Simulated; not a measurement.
**Field gradients at the nuclei in Ti2O3 at a changed volume**

The cell is a COD entry, relaxed with PBE at fixed cell and then changed (volume scaled by 0.98, ions relaxed).

```cif
data_Ti2O3
_symmetry_space_group_name_H-M 'R-3c:H'
_symmetry_Int_Tables_number 167
_cell_length_a 5.1144
_cell_length_b 5.1144
_cell_length_c 13.5504
_cell_angle_alpha 90.000
_cell_angle_beta 90.000
_cell_angle_gamma 120.000
loop_
_atom_site_label
_atom_site_type_symbol
_atom_site_symmetry_multiplicity
_atom_site_Wyckoff_symbol
_atom_site_fract_x
_atom_site_fract_y
_atom_site_fract_z
Ti Ti 12 c 0.0000 0.0000 0.3462
O O 18 e 0.6467 0.6667 0.9167
```

One atom of each set is listed; the run and its k-mesh use a cell of 10 atoms with edges of 5.40, 5.40, 5.40 Å.

Method: Kohn–Sham DFT, PBE, plane waves and PAW, scalar-relativistic, collinear spin, 420 eV cutoff, Γ-centred 9×9×9 k-points, Fermi–Dirac smearing 0.05 eV. Start moments as typed (μB): 1 on each Ti, none on the rest.

V_zz is the principal component of the electric field gradient with the largest magnitude, η = (V_xx − V_yy)/V_zz and C_Q = eQV_zz/h.

49Ti: I = 7/2, Q = 247.0 mb; 17O: I = 5/2, Q = -25.58 mb. Q values from Pyykkö, Mol. Phys. 116, 1328 (2018).

| site | atoms | first shell | V_zz (10²¹ V/m²) | η | C_Q (MHz) |
| --- | --- | --- | --- | --- | --- |
| Ti | 4 | 6 O at 2.00–2.07 Å | -1.79 | 0.00 | -10.7 |
| O | 6 | 4 Ti at 2.00–2.07 Å | -2.68 | 0.07 | 1.65 |

An axis of threefold or higher order runs through Ti, so V_zz lies along it and η is zero.

The run finds no gap above 0.1 eV (a metal, or nearly one), so the gradients can move by 10 % or more with the k-mesh. Semilocal functionals can leave a metal where correlation in the d or f shell opens a gap in the real compound, and that would change the values at and beside Ti. At this changed cell the PBE pressure is 6 GPa. The start moments die out, and the run ends without spin.

The run behind this (10 atoms in its input) took 42 s of wall time on 4 threads of Intel Xeon Platinum 8259CL (Skylake/Cascade Lake), with a peak memory of 1.1 GiB. Launch command: `dft run input.yaml --threads 4 --pin off --max-ram 8192MiB --backend cpu --events-out ev --progress --plain --runs-dir out`. The host was shared, so the time is rough. The program was a development build.
